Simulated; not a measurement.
## Axial (c/a) deformation path in K₂PdC₂

Level of theory: DFT PBE, scalar-relativistic, plane waves, PAW. The runs took a 420 eV cutoff, a Γ-centred 9×9×6 mesh and Gaussian smearing (0.05 eV). No spin polarisation. Energies are free energies at this smearing, counted from the undisturbed cell; pressure is positive in compression.

Zero of the scan (as given, not relaxed at this level; it stands at 1.1 GPa, and it needn't be the usual structure):

```yaml
crystal:
  lattice:
    - [5.11818, 0.00000, 0.00000]
    - [-2.55909, 4.43248, 0.00000]
    - [0.00000, 0.00000, 5.25814]
  atoms:
    - { symbol: K, position: [0.66667, 0.33333, 0.72020] }
    - { symbol: K, position: [0.33333, 0.66667, 0.27980] }
    - { symbol: Pd, position: [0.00000, 0.00000, 0.00000] }
    - { symbol: C, position: [0.00000, 0.00000, 0.62020] }
    - { symbol: C, position: [0.00000, 0.00000, 0.37980] }
```

At fixed volume and fractional coordinates, lengths along (0.000, 0.000, 1.000) are scaled against those across it; ρ is that ratio over its starting value.

```csv
ρ,ΔE (meV/atom)
0.850,407.5
0.920,101.7
0.960,25.3
1.000,0.0
1.100,86.8
1.200,295.2
```

Problem. Predict the gap on the mesh (eV) at each point.

Solution.
```tsv
ρ	gap on the mesh (eV)
0.850	1.02
0.920	1.25
0.960	1.37
1.000	1.46
1.100	1.63
1.200	1.70
```

Time and hardware: 6 of the runs behind this (PBE single point; inputs of 5 atoms) took 7.9 to 8.5 s of wall time each (median 8.1 s), on one thread (processor not recorded). The program was a development build.
